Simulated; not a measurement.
SiS₂ (started from an entry of an open crystallographic database), relaxed with r2SCAN in a plane-wave code. It is tetragonal, I-42d (No. 122); conventional cell a = 5.557 Å, c = 8.691 Å, 22.36 Å³ an atom. Si is surrounded by 4 S at 2.14 Å; S is surrounded by 2 Si at 2.14 Å.

The axes x, y and z are those of this cell:
```xyz
6
Lattice="-2.7785 2.7785 4.3453 2.7785 -2.7785 4.3453 2.7785 2.7785 -4.3453" Properties=species:S:1:pos:R:3 pbc="T T T"
Si    0.0000    0.0000    0.0000
Si    0.0000    2.7785    2.1726
S     1.2087    1.3893    1.0863
S    -1.3893    1.5698    3.2590
S     1.5698    1.3893    5.4316
S     4.1678    1.2087   -1.0863
```

Unstrained: The PBE gap is indirect, 3.187 eV (Γ–S₀ (0.96 of the way from Γ) to Γ), below the direct gap of 3.306 eV at k = (0.382, 0.618, -0.382). The r2SCAN gap is indirect, 3.538 eV (Γ–S₀ (0.96 of the way from Γ) to Γ), below the direct gap of 3.702 eV at Γ. The HSE06 gap is indirect, 4.204 eV (Γ–S₀ (0.96 of the way from Γ) to Γ), below the direct gap of 4.333 eV at Γ. Meshes: PBE 6×6×6, r2SCAN 6×6×6, HSE06 4×4×4. Strains are changes of length per length. After each strain the atoms were relaxed again with r2SCAN within the symmetry that the strain leaves, so tilts or polar shifts that break it weren't tested; points keep the names that they have in the unstrained zone. The values are computed, spin-unpolarised, and not measurements.

Q: Estimate what isotropic -4.56 % on every length does to the gap.

A: PBE: the gap goes from 3.187 to 2.539 eV (-0.648 eV); the edges go from Γ–S₀ (0.96) → Γ to Γ–S₀ (0.89) → Γ. r2SCAN: the gap goes from 3.538 to 2.880 eV (-0.658 eV); the edges go from Γ–S₀ (0.96) → Γ to Γ–S₀ (0.89) → Γ. HSE06: the gap goes from 4.204 to 3.488 eV (-0.716 eV); it turns from indirect (Γ–S₀ (0.96) → Γ) to direct (Γ). The r2SCAN energy rises by 48.8 meV an atom.

Q: Apply biaxial -0.92 % in x and y, z held. How far does the gap move, against the unstrained cell?

A: PBE: the gap goes from 3.187 to 3.103 eV (-0.084 eV); the edges go from Γ–S₀ (0.96) → Γ to Γ–S₀ (0.95) → Γ. r2SCAN: the gap goes from 3.538 to 3.450 eV (-0.088 eV); the edges go from Γ–S₀ (0.96) → Γ to Γ–S₀ (0.95) → Γ. HSE06: the gap goes from 4.204 to 4.112 eV (-0.092 eV); the edges go from Γ–S₀ (0.96) → Γ to Γ–S₀ (0.95) → Γ. The r2SCAN energy rises by 0.7 meV an atom.

Q: Estimate what uniaxial +4.59 % along z, other directions held does to the gap.

A: PBE: the gap goes from 3.187 to 3.188 eV (+0.001 eV); the edges go from Γ–S₀ (0.96) → Γ to Γ–S₀ (0.98) → (0.385, -0.385, 0.385). r2SCAN: the gap goes from 3.538 to 3.602 eV (+0.064 eV); the edges go from Γ–S₀ (0.96) → Γ to Γ–S₀ (0.98) → (0.385, -0.385, 0.385). HSE06: the gap goes from 4.204 to 4.292 eV (+0.088 eV); the edges go from Γ–S₀ (0.96) → Γ to Γ–S₀ (0.98) → (0.385, -0.385, 0.385). The r2SCAN energy rises by 7.9 meV an atom.

Where an edge lies off the special points, it is a point of the mesh or the k point where a search put PBE's edge or least direct gap, reused for the other functionals, whose own edges may lie a little apart.

Coordinates of k points refer to the reciprocal vectors of the primitive cell of the runs.

The meshes of the hybrids are coarse, so their gaps aren't converged to the digits shown.

Wall times with 6 atoms in the input: PBE single point (4 runs), 2.6 to 3 s each; r2SCAN single point (4 runs), 5.8 to 7.1 s each; HSE06 single point (4 runs), 56 to 77 s each. They ran on 4 threads of Arm Neoverse V1. Launch command: `dft run input.yaml --threads 4 --pin off --max-ram 4608MiB --backend cpu --events-out ev --progress --plain --runs-dir out`. Each time covers all that its run computed. The hosts were shared, and the program was a development build.
